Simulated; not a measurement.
# Ca3Pd: competing structures

Level of theory: DFT PBE, scalar-relativistic, plane waves, PAW. All cells share a 420 eV cutoff and Γ-centred k meshes spaced at most about 0.3 Å⁻¹ (about 0.25 or finer for metals, 2π included). No spin polarisation.

Energies over the elements count from the elements' standard structures at the same level, with no fitted energy shifts.

Temperature and zero-point effects are left out. Only the structures computed here compete, so a lower one can exist.

Invented guesses and database cells were relaxed alike, and ends that match in structure were merged. ΔE counts from the first row. Coordination counts all near atoms (those within 1.25 times the shortest distance at each site; a plus sign parts nearer from farther groups; a slash parts the counts of unlike sites). The ends were matched against large subsets of the Crystallography Open Database and the Materials Project, so a missing match doesn't prove that a structure is unreported.

```tsv
#	reached from	type and space group	atoms	Å³/atom	coordination	ΔE (meV/atom)	gap on mesh (eV)	in databases
1	a Materials Project cell	Pnma (No. 62)	16	31.5	Ca 2/2+4, Pd 6+2	0	0.00	Materials Project
2	anti-LaBr3 type (P6_3/m)	P6_3/m (No. 176)	8	32.3	Ca 11, Pd 9	47	0.00	no match
3	K3Na type (P6_3/mmc)	Ni3Sn (D0_19), P6_3/mmc (No. 194)	8	29.3	Ca 12, Pd 12	230	0.00	no match
4	Cu3Au (L1_2) type (Pm-3m)	Cu3Au (L1_2), Pm-3m (No. 221)	4	29.2	Ca 12, Pd 12	264	0.00	no match
5	TiAl3 (D0_22) type (I4/mmm)	TiAl3 (D0_22), I4/mmm (No. 139)	4	29.5	Ca 12, Pd 12	303	0.00	no match
6	anti-BiF3 (D0_3) type (Fm-3m)	BiF3 (D0_3), Fm-3m (No. 225)	4	29.0	Ca 8+6, Pd 8+6	324	0.00	no match
```

The lowest: Space group Pnma (No. 62), orthorhombic, a = 7.774 Å, b = 9.754 Å, c = 6.654 Å. Around Ca on a site of symmetry 1 lie 2 Pd at 3.01–3.09 Å, 1 Pd at 3.40 Å and 9 Ca at 3.60–4.03 Å; Ca on a site of symmetry m has 2 Pd at 2.91–2.98 Å and 10 Ca at 3.73–4.03 Å; Pd has 6 Ca at 2.91–3.09 Å and 2 Ca at 3.40 Å. Its energy over the elements is −0.44 eV/atom. It lies below the elements, which doesn't yet make it stable against other compounds or structures. Materials Project cells can be hypothetical, and an observed structure of this formula, if there is one, may be missing.

```cif
data_structure
_symmetry_space_group_name_H-M 'Pnma'
_symmetry_Int_Tables_number 62
_cell_length_a 7.7741
_cell_length_b 9.7541
_cell_length_c 6.6539
_cell_angle_alpha 90.000
_cell_angle_beta 90.000
_cell_angle_gamma 90.000
_cell_volume 504.56
loop_
_atom_site_label
_atom_site_type_symbol
_atom_site_symmetry_multiplicity
_atom_site_Wyckoff_symbol
_atom_site_fract_x
_atom_site_fract_y
_atom_site_fract_z
_atom_site_occupancy
Ca1 Ca 8 d 0.67131 0.06562 0.33747 1
Ca2 Ca 4 c 0.54032 0.25000 0.85811 1
Pd1 Pd 4 c 0.87747 0.25000 0.04769 1
```

The second: Space group P6_3/m (No. 176), hexagonal, a = 8.210 Å, c = 4.421 Å. Around Ca lie 3 Pd at 3.08–3.26 Å and 8 Ca at 3.58–3.71 Å; Pd is surrounded by 9 Ca at 3.08–3.26 Å. Counting all near atoms, the first has Ca 2/2+4, Pd 6+2 and the second has Ca 11, Pd 9. Cells relaxed within their symmetry can be saddle points. Some candidate types were left out of the draw beforehand, so a known form may be missing.
